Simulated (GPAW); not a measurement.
# TiRh (Pm-3m) in GPAW: further runs

The runs below take TiRh through single point, with r2SCAN, PBE.

Everything below comes from runs of GPAW 26.7.0. Logs are shortened: lines on timing, memory, paths and dates and some standing lists are left out, and cuts for length are marked. The log counts tension as positive stress, the text compression.

## 1. Starting point

Symmetry: Pm-3m, No. 221, cubic system. The conventional cell has a = 3.115 Å, b = 3.115 Å, c = 3.115 Å, α = 90.00°, β = 90.00°, γ = 90.00°. Around Rh (site symmetry m-3m) lie 8 Ti at 2.70 Å. Around Ti (site symmetry m-3m) lie 8 Rh at 2.70 Å.

The cell comes from a database or a generator and needn't be the stable form of this composition.

## 2. Single point, r2SCAN

Contents of run.py:

```python
from ase.dft.bandgap import bandgap
from ase.io import write
from ase.spacegroup import crystal
from ase.units import GPa
from gpaw import GPAW, PW

# Rh 1a
# Ti 1b
atoms = crystal(['Rh', 'Ti'],
                basis=[[0.0, 0.0, 0.0],
                       [0.5, 0.5, 0.5]],
                spacegroup=221, setting=1,  # Pm-3m
                cellpar=[3.115202, 3.115202, 3.115202, 90.0, 90.0, 90.0],
                primitive_cell=True)

calc = GPAW(mode=PW(500),
            xc='MGGA_X_R2SCAN+MGGA_C_R2SCAN',
            kpts={'size': (7, 7, 7), 'gamma': True},
            occupations={'name': 'fermi-dirac', 'width': 0.05},
            nbands=26,
            maxiter=120,
            txt='gpaw.txt')
atoms.calc = calc
energy = atoms.get_potential_energy()
forces = atoms.get_forces()
stress = atoms.get_stress()
calc.write('gs.gpw')
write('result.traj', atoms)
print(f'Energy: {energy:.6f} eV')
print('Forces (eV/A):')
print(forces.round(4))
print('Stress (GPa):', (stress / GPa).round(3))
print('Fermi level:', round(calc.get_fermi_level(), 4), 'eV')
print(f'Gap: {bandgap(calc)[0]:.4f} eV, direct: {bandgap(calc, direct=True)[0]:.4f} eV')
```

Potentials or basis: GPAW PAW data sets (gpaw-data 1.2.1), pw.

Run with:

```bash
OMP_NUM_THREADS=1 python run.py
```

gpaw.txt:

```text
__  _  _
 | _ |_)|_||  |
 |__||  | ||/\| - 26.7.0

Input parameters:
  mode=PW(ecut=500.0),
  kpts=MonkhorstPack(size=(7, 7, 7), gamma=True),
  maxiter=120,
  nbands=26,
  occupations=Occupations(name='fermi-dirac', width=0.05),
  xc=XC(name='MGGA_X_R2SCAN+MGGA_C_R2SCAN')

Diagonalizing LCAO Hamiltonian
Converting LCAO to pw mode
   .-------.
  /|       |
 * |       |
 | |  Ti   |
 | .-------.
 |/       /
 Rh------*

Atoms  # Å, Bohr magnetons
|   | symbol |        x |        y |        z |    initial magnetic moments |
|---|--------|----------|----------|----------|-----------------------------|
| 0 |     Rh | 0.000000 | 0.000000 | 0.000000 | ( 0.0000,  0.0000,  0.0000) |
| 1 |     Ti | 1.557601 | 1.557601 | 1.557601 | ( 0.0000,  0.0000,  0.0000) |

Unit cell  # Å
| periodic |        x |        y |        z |  lengths |    angles |
|----------|----------|----------|----------|----------|-----------|
|      yes | 3.115202 | 0.000000 | 0.000000 | 3.115202 | 90.000000 |
|      yes | 0.000000 | 3.115202 | 0.000000 | 3.115202 | 90.000000 |
|      yes | 0.000000 | 0.000000 | 3.115202 | 3.115202 | 90.000000 |

Number of symmetries: 48
Symmetry operations  # r_c * U_cc + t_c -> r_c
|    | kind |            matrix            |
|----|------|------------------------------|
|  0 |  E   |  1, 0, 0,  0, 1, 0,  0, 0, 1 |
|  1 |  σ   |  1, 0, 0,  0, 1, 0,  0, 0,-1 |
|  2 |  σ   |  1, 0, 0,  0, 0, 1,  0, 1, 0 |
|  3 |  C4  |  1, 0, 0,  0, 0, 1,  0,-1, 0 |
|  4 |  C4  |  1, 0, 0,  0, 0,-1,  0, 1, 0 |
|  5 |  σ   |  1, 0, 0,  0, 0,-1,  0,-1, 0 |
|  6 |  σ   |  1, 0, 0,  0,-1, 0,  0, 0, 1 |
|  7 |  C2  |  1, 0, 0,  0,-1, 0,  0, 0,-1 |
|  8 |  σ   |  0, 1, 0,  1, 0, 0,  0, 0, 1 |
|  9 |  C2  |  0, 1, 0,  1, 0, 0,  0, 0,-1 |
| 10 |  C3  |  0, 1, 0,  0, 0, 1,  1, 0, 0 |
| 11 |  S6  |  0, 1, 0,  0, 0, 1, -1, 0, 0 |
| 12 |  S6  |  0, 1, 0,  0, 0,-1,  1, 0, 0 |
| 13 |  C3  |  0, 1, 0,  0, 0,-1, -1, 0, 0 |
| 14 |  C4  |  0, 1, 0, -1, 0, 0,  0, 0, 1 |
| 15 |  S4  |  0, 1, 0, -1, 0, 0,  0, 0,-1 |
| 16 |  C3  |  0, 0, 1,  1, 0, 0,  0, 1, 0 |
| 17 |  S6  |  0, 0, 1,  1, 0, 0,  0,-1, 0 |
| 18 |  σ   |  0, 0, 1,  0, 1, 0,  1, 0, 0 |
| 19 |  C4  |  0, 0, 1,  0, 1, 0, -1, 0, 0 |
| 20 |  C2  |  0, 0, 1,  0,-1, 0,  1, 0, 0 |
| 21 |  S4  |  0, 0, 1,  0,-1, 0, -1, 0, 0 |
| 22 |  S6  |  0, 0, 1, -1, 0, 0,  0, 1, 0 |
| 23 |  C3  |  0, 0, 1, -1, 0, 0,  0,-1, 0 |
| 24 |  S6  |  0, 0,-1,  1, 0, 0,  0, 1, 0 |
| 25 |  C3  |  0, 0,-1,  1, 0, 0,  0,-1, 0 |
| 26 |  C4  |  0, 0,-1,  0, 1, 0,  1, 0, 0 |
| 27 |  σ   |  0, 0,-1,  0, 1, 0, -1, 0, 0 |
| 28 |  S4  |  0, 0,-1,  0,-1, 0,  1, 0, 0 |
| 29 |  C2  |  0, 0,-1,  0,-1, 0, -1, 0, 0 |
| 30 |  C3  |  0, 0,-1, -1, 0, 0,  0, 1, 0 |
| 31 |  S6  |  0, 0,-1, -1, 0, 0,  0,-1, 0 |
| 32 |  C4  |  0,-1, 0,  1, 0, 0,  0, 0, 1 |
| 33 |  S4  |  0,-1, 0,  1, 0, 0,  0, 0,-1 |
| 34 |  S6  |  0,-1, 0,  0, 0, 1,  1, 0, 0 |
| 35 |  C3  |  0,-1, 0,  0, 0, 1, -1, 0, 0 |
| 36 |  C3  |  0,-1, 0,  0, 0,-1,  1, 0, 0 |
| 37 |  S6  |  0,-1, 0,  0, 0,-1, -1, 0, 0 |
| 38 |  σ   |  0,-1, 0, -1, 0, 0,  0, 0, 1 |
| 39 |  C2  |  0,-1, 0, -1, 0, 0,  0, 0,-1 |
| 40 |  σ   | -1, 0, 0,  0, 1, 0,  0, 0, 1 |
| 41 |  C2  | -1, 0, 0,  0, 1, 0,  0, 0,-1 |
| 42 |  C2  | -1, 0, 0,  0, 0, 1,  0, 1, 0 |
| 43 |  S4  | -1, 0, 0,  0, 0, 1,  0,-1, 0 |
| 44 |  S4  | -1, 0, 0,  0, 0,-1,  0, 1, 0 |
| 45 |  C2  | -1, 0, 0,  0, 0,-1,  0,-1, 0 |
| 46 |  C2  | -1, 0, 0,  0,-1, 0,  0, 0, 1 |
| 47 |  i   | -1, 0, 0,  0,-1, 0,  0, 0,-1 |

BZ-sampling:
  Number of BZ points: 343
  Number of IBZ points: 20

  Monkhorst-Pack size: [7, 7, 7]
  Monkhorst-Pack shift: [0, 0, 0]

K-points  # in reciprocal-cell coordinates
|     |                                coordinates |     weight |
|-----|--------------------------------------------|------------|
|   0 | (  0.00000000,   0.00000000,   0.00000000) | 0.00291545 |
|   1 | (  0.14285714,   0.00000000,   0.00000000) | 0.01749271 |
|   2 | (  0.14285714,   0.14285714,   0.00000000) | 0.03498542 |
|   3 | (  0.14285714,   0.14285714,   0.14285714) | 0.02332362 |
|   4 | (  0.28571429,   0.00000000,   0.00000000) | 0.01749271 |
|   5 | (  0.28571429,   0.14285714,   0.00000000) | 0.06997085 |
|   6 | (  0.28571429,   0.14285714,   0.14285714) | 0.06997085 |
|   7 | (  0.28571429,   0.28571429,   0.00000000) | 0.03498542 |
|   8 | (  0.28571429,   0.28571429,   0.14285714) | 0.06997085 |
|   9 | (  0.28571429,   0.28571429,   0.28571429) | 0.02332362 |
| ... |                                            |            |
|  19 | (  0.42857143,   0.42857143,   0.42857143) | 0.02332362 |

Plane wave coefficients: 780
Cutoff: 500.0 eV

Spin-components: 1 (collinear spins)
Bands:           26
Projectors:      12
Spin-degeneracy: 2
Datatype:        complex128

Parallelization:
  kpt:    1
  domain: 1
  band:   1

Density:
  Valence electrons: 27.0
  Components: 1
  Grid points: [18 18 18]
  Charge: 0.0  # |e|

Potential:
  Grid points: [18 18 18]

species:
  Rh:
    name:    Rhodium
    Z:       45.0
    valence: 15
    core:    30
    charge:  0.0  # [|e|]
    compensation charges:
      type: gauss
      rc: 0.38  # [Å]
      lmax: 2
    cutoffs:
      filter: 2.48  # [Å]
      core: 2.35  # [Å]
    projectors
    | kind |    occ | energy [eV] | rcut [Å] |
    |------|--------|-------------|----------|
    |   5s |  1.000 |      -4.297 |    1.270 |
    |   4p |  6.000 |     -50.429 |    1.381 |
    |   5p |  0.000 |      -0.852 |    1.381 |
    |   4d |  8.000 |      -5.942 |    1.244 |
    |    s |        |      22.915 |    1.270 |
    |    d |        |      21.270 |    1.244 |

    Using partial waves for Rh as LCAO basis

  Ti:
    name:    Titanium
    Z:       22.0
    valence: 12
    core:    10
    charge:  0.0  # [|e|]
    compensation charges:
      type: gauss
      rc: 0.38  # [Å]
      lmax: 2
    cutoffs:
      filter: 2.23  # [Å]
      core: 1.02  # [Å]
    projectors
    | kind |    occ | energy [eV] | rcut [Å] |
    |------|--------|-------------|----------|
    |   3s |  2.000 |     -62.623 |    1.270 |
    |   4s |  2.000 |      -4.466 |    1.270 |
    |   3p |  6.000 |     -38.862 |    1.058 |
    |   4p |  0.000 |      -1.466 |    1.058 |
    |   3d |  2.000 |      -4.258 |    1.058 |
    |    d |        |      22.953 |    1.058 |

    Using partial waves for Ti as LCAO basis

Reference energy: -153358.661282  # eV

eigensolver:
  PPCG
  Converge bands: occupied
  niter=2

density mixing:
  MSR1-Mixer
  Pratt-step length: 0.05
  Maximum mixing coefficient: 0.75
  Old densities: 10
  SVD Regularization: 0.005
  Good broyden scale: 1.0
  Trust region scale: 1.0
  Backstep threshold: 4.0
  History deletion threshold: 6.0
  Fourier metric: weight=20.0, sigma=0.015

occupation numbers:
  Fermi-Dirac:
    width: 0.0500  # eV

poisson solver:
  ecut: 4000.0  # eV

xc functional:
  name: MGGA_X_R2SCAN+MGGA_C_R2SCAN with 2 nearest neighbor stencil

convergence criteria:
- Maximum [total energy] change in last 3 cyles: 0.0005 eV / valence electron
- Maximum integral of absolute [dens]ity change: 0.0001 electrons / valence electron
- Maximum integral of absolute [eigenst]ate change: 4e-08 eV^2 / valence electron
maximum number of iterations: 120

SCF iterations
|iter     | |      energy | eigst |  dens |
|---------|-|-------------|-------|-------|
|iter:   1| |  -40.626312 | +0.16 |       |
|iter:   2| |  -33.181249 | -1.70 | -1.07 |
|iter:   3| |  -32.976130 | -2.38 | -1.22 |
|iter:   4| |  -32.733379 | -2.22 | -1.32 |
|iter:   5| |  -32.692597 | -2.56 | -1.63 |
|iter:   6| |  -32.694521 | -3.51 | -1.97 |
|iter:   7| |  -32.701295c| -3.16 | -2.22 |
|iter:   8| |  -32.700431c| -4.01 | -2.46 |
|iter:   9| |  -32.699918c| -4.45 | -2.66 |
|iter:  10| |  -32.699968c| -5.61 | -3.24 |
|iter:  11| |  -32.699971c| -6.03 | -3.41 |
|iter:  12| |  -32.699968c| -7.55c| -3.89 |
|iter:  13| |  -32.699970c| -7.52c| -4.68c|

Converged in 13 steps
Energy contributions relative to reference atoms: (reference = -153358.661282)

Energy contributions:
  Kinetic:           0.486443
  Coulomb:          -3.659290
  Zero:             -0.239820
  External:          0.000000
  Xc:              -29.269808
  Entropy:          -0.034990
  Spinorbit:         0.000000
  ----------------------------
  Free energy:     -32.717465
  Extrapolated:    -32.699970

dipole moment: (-9.376718, -9.376718, -9.376718)  # |e|*Ang

Fermi level: 10.805
Eigenvalues  # (at kpt = [0.000, 0.000, 0.000])
| band index |      eig [eV] | occ [0-2] |
|------------|---------------|-----------|
|          0 |       -49.290 |     2.000 |
|        ... |               |           |
|          5 |       -24.372 |     2.000 |
|          6 |       -24.372 |     2.000 |
|          7 |         2.830 |     2.000 |
|          8 |         5.345 |     2.000 |
|          9 |         5.345 |     2.000 |
|         10 |         8.267 |     2.000 |
[... 8 lines left out ...]
|         19 |        19.708 |     0.000 |
|         20 |        19.708 |     0.000 |
|        ... |               |           |
|         25 |        30.533 |     0.000 |

No gap
No difference between direct/indirect transitions

Forces  # eV/Ang
|        x |        y |        z |
|----------|----------|----------|
|  0.00000 |  0.00000 |  0.00000 |  # Rh   0
| -0.00000 | -0.00000 | -0.00000 |  # Ti   1

Stress tensor  # eV/Ang^3
|        x |        y |        z |
|----------|----------|----------|
| 0.020862 | 0.000000 | 0.000000 |
| 0.000000 | 0.020862 | 0.000000 |
| 0.000000 | 0.000000 | 0.020862 |

# Writing to gs.gpw (mode='')
```

Wall time 53 s (1 thread of Intel Xeon Platinum 8259CL at 2.50GHz (Skylake/Cascade Lake), shared host); peak memory 0.31 GiB.

What came out:

* Free energy: -32.7175 eV
* Pressure: -3.3 GPa
* Band gap on the k mesh: none (metal or under the smearing width)

Caveat: the cutoff is short for stress and forces, so pressures can be off by a GPa or more; the PAW data sets were made with another functional, which shifts forces and pressure a little.

## 3. Single point, PBE

Contents of run.py:

```python
from ase import Atoms
from ase.dft.bandgap import bandgap
from ase.io import write
from ase.units import GPa
from gpaw import GPAW, PW

atoms = Atoms(['Rh', 'Ti'],
              cell=[[3.115202, 0.0, 0.0],
                    [0.0, 3.115202, 0.0],
                    [0.0, 0.0, 3.115202]],
              scaled_positions=[[0.0, 0.0, 0.0],
                                [0.5, 0.5, 0.5]],
              pbc=True)

calc = GPAW(mode=PW(500),
            xc='PBE',
            kpts={'size': (7, 7, 7), 'gamma': True},
            occupations={'name': 'fermi-dirac', 'width': 0.05},
            nbands=26,
            maxiter=120,
            txt='gpaw.txt')
atoms.calc = calc
energy = atoms.get_potential_energy()
forces = atoms.get_forces()
stress = atoms.get_stress()
calc.write('gs.gpw')
write('result.traj', atoms)
print(f'Energy: {energy:.6f} eV')
print('Forces (eV/A):')
print(forces.round(4))
print('Stress (GPa):', (stress / GPa).round(3))
print('Fermi level:', round(calc.get_fermi_level(), 4), 'eV')
print(f'Gap: {bandgap(calc)[0]:.4f} eV, direct: {bandgap(calc, direct=True)[0]:.4f} eV')
```

Potentials or basis: GPAW PAW data sets (gpaw-data 1.2.1), pw.

Run with:

```bash
OMP_NUM_THREADS=1 python run.py
```

Wall time 11 s (1 thread of Arm Neoverse V1, shared host); peak memory 0.14 GiB.

It converged, with:

```yaml
Free_energy: -15.3986 eV
Pressure: -0.4 GPa
Band_gap_on_the_k_mesh: none (metal or under the smearing width)
```

Levels at points of the mesh, in eV from the Fermi level:
```
           k point  band 11  band 12  band 13  band 14  band 15  band 16
(0.00, 0.00, 0.00)    -2.36    -2.36    -2.36     0.74     0.74     2.41
```

Caveat: the cutoff is short for stress and forces, so pressures can be off by a GPa or more.
